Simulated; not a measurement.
HfNi2: do energies and stresses tell the same story?

Computed with DFT r2SCAN, scalar-relativistic, plane waves, PAW.

Plane waves to 500 eV, a k mesh through Γ of 10×10×10 on the computed 6-atom cell and Gaussian smearing (0.10 eV); no spin polarisation.

Relaxed cell: Fd-3m, a = 6.865 Å, b = 6.865 Å, c = 6.865 Å, α = 90.00°, β = 90.00°, γ = 90.00°, 6 atoms in the primitive cell. Whether it is the stable form of this composition wasn't checked.

Energies at zero smearing and pressures from the stress tensor, at volumes with shape and atoms relaxed:
```json
{"V (Å³/atom)": "12.670", "E − E(first) (meV/atom)": "0.00", "P (GPa)": "13.69"}
{"V (Å³/atom)": "13.074", "E − E(first) (meV/atom)": "-24.99", "P (GPa)": "6.28"}
{"V (Å³/atom)": "13.479", "E − E(first) (meV/atom)": "-32.72", "P (GPa)": "-0.02"}
{"V (Å³/atom)": "13.883", "E − E(first) (meV/atom)": "-25.76", "P (GPa)": "-5.39"}
{"V (Å³/atom)": "14.287", "E − E(first) (meV/atom)": "-6.27", "P (GPa)": "-9.96"}
```

Task: Check P = −dE/dV between neighbouring volumes, and get the bulk modulus from the pressures alone.

Result: With 1 eV/Å³ = 160.2 GPa:
```
middle V (Å³/atom)  −ΔE/ΔV (GPa) mean P (GPa)
            12.872         9.902         9.988
            13.277         3.064         3.130
            13.681        -2.760        -2.707
            14.085        -7.720        -7.675
```

The two differ by 0.09 GPa at most. The mean of two end pressures misses the average over a step by about ΔV² P″/12, up to 0.10 GPa here; with that taken off 0.02 GPa remains. Around V = 13.479 Å³/atom, the two neighbours give B = −V ΔP/ΔV = 13.479 × 11.67 / 0.809 = 194.6 GPa, against B0 = 193.7 GPa from the Birch–Murnaghan fit of the energies.

Spin-orbit coupling is left out, which matters for the bands of heavy elements.

A ferromagnetic start lost its moments in a first run, so spin was left out; other magnetic orders weren't tried.

Wall times with 6 atoms in the input, where recorded: r2SCAN single point (5 runs), 39 s to 2.7 min each on one thread of Arm Neoverse V2; r2SCAN cell relaxation, 3.7 min on one thread of Arm Neoverse V1. Launch command: `dft run input.yaml --threads 1 --pin off --max-ram 2560MiB --backend cpu --events-out ev --progress --plain --runs-dir out`. Each time covers all that its run computed. The hosts were shared with other jobs. The program was a development build.
